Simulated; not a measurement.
GdTiSi

Method: PBE+U (U_eff = 6 eV on Gd 4f), scalar-relativistic; collinear spin; PAW, 420 eV, 6×6×4 k-mesh, Gaussian smearing of 0.05 eV. The datasets are the program's generated set soft_2.

```
CELL_PARAMETERS angstrom
4.06114 0.00000 0.00000
0.00000 4.06114 0.00000
0.00000 0.00000 7.64097
ATOMIC_POSITIONS crystal
Gd 0.50000 0.00000 0.65071
Gd 0.00000 0.50000 0.34929
Ti 0.00000 0.00000 0.00000
Ti 0.50000 0.50000 0.00000
Si 0.50000 0.00000 0.22862
Si 0.00000 0.50000 0.77138
```

The chain of runs began from a cell as deposited in COD, expanded in volume.

Magnetic state: ferromagnetic, site spin moments Gd 7.25; Ti -0.27 μB.

The run above is the reference. The same cell was run again with other input settings; several of them aren't fit for production, so the rows show the settings' effect and aren't properties of the material.

```tsv
keys changed	outcome	ΔE (meV/atom)	P (GPa)	gap on the mesh (eV)	cell moment (μB)	largest force component (eV/Å)	SCF iterations	rough core-seconds	new warnings
none (reference)	converged	0.0	0.0	metal	14.66	0.001	–	–	–
scf.n_extra_bands: 4	refused	–	–	–	–	–	0	0.19	–
scf.mixing.preconditioner: "local_kerker"; hamiltonian.hubbard: {"sites": [{"species": "Gd", "l": "f", "u_eff": 6.0}]} → {"sites": [{"species": "Gd", "l": "f", "u_eff": 2.0}], "double_counting": "fll"}	converged	–	-0.3	metal	14.58	0.046	18	90	open shell order in doubt; open shell order search
basis.ecutrho_ratio: 4 → 6	converged	0.0	0.0	metal	14.66	0.001	18	90	open shell order in doubt; open shell order search
```

ΔE is the energy with the smearing extrapolated to zero. It is left out where the change alters the Hamiltonian or the spin treatment. The varied runs start from atomic densities (corrected by the program's trained start where that serves), with the default search for lower states unless a row changes it, while the reference went on from a saved state, so a magnet may end in another state whatever the setting.

- Message for «scf.n_extra_bands: 4»: inconsistent input (scf.n_extra_bands): n_bands = 38 cannot host the net starting moment |Σ_I m_I| = 14.0000 μB: with N_el = 68 the majority spin channel must hold (N_el + |M|)/2 = 41.0000 electrons at no more than one per band — at least 41 bands (38 bands cap the reachable moment at 2·n_bands − N_el = 8.0000 μB); …

What happens with these changes: accuracy: "high"; hamiltonian.dispersion: "d3bj"?

outcome converged, P (GPa) -3.8, gap on the mesh (eV) metal, cell moment (μB) 14.66, largest force component (eV/Å) 0.025, SCF iterations 21, rough core-seconds 100, new warnings open shell order in doubt; open shell order search.

What happens with these changes: basis.ecutwfc: 420 → "300 eV"; hamiltonian.dispersion: "d3bj"?

outcome converged, P (GPa) -3.7, gap on the mesh (eV) metal, cell moment (μB) 14.64, largest force component (eV/Å) 0.007, SCF iterations 17, rough core-seconds 50, new warnings cutoff below recommended; open shell order in doubt; open shell order search.

The pair part of a dispersion correction pulls inward (a three-body part mostly pushes out), and in metals and ionic crystals with large ions it often overbinds.

4 further runs (cut off, refused for memory, with changed atoms or starts, or in doubt) are left out.

Of the reference: These numbers lack spin–orbit coupling. The run wasn't fully tested for a lower electronic state. Site moments are of spin, integrated over atomic spheres.

Hardware for the timed runs behind this: 4 threads of Arm Neoverse V1. The machines were shared with other jobs. The program was a development build.
